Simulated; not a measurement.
K, bcc: geometry optimisation

Level of theory: DFT, LDA (PW92), plane waves (420 eV) with PAW, scalar-relativistic. (PAW data from PBE, frozen cores regenerated.)

k-point mesh 9×9×9, Fermi-Dirac smearing 0.1 eV, no spin polarisation. Cell and atoms relax.

Starting structure:

```cif
data_structure
_symmetry_space_group_name_H-M 'P 1'
_symmetry_Int_Tables_number 1
_cell_length_a 4.5250
_cell_length_b 4.5250
_cell_length_c 4.5250
_cell_angle_alpha 109.471
_cell_angle_beta 109.471
_cell_angle_gamma 109.471
_cell_volume 71.32
loop_
_atom_site_label
_atom_site_type_symbol
_atom_site_fract_x
_atom_site_fract_y
_atom_site_fract_z
_atom_site_occupancy
K1 K 0.00000 0.00000 0.00000 1
```

Task: What cell does the relaxation end in?

Result: Im-3m with a = 5.048 Å; 64.33 Å³ per atom against 71.32 at the start (-9.8 %).

Task: How much energy does the relaxation gain?

Result: 9.3 meV per atom.

Time and hardware: a run of the calculation behind this needed 0.97 s (wall time) on 4 threads (processor not recorded). The program was a development build.
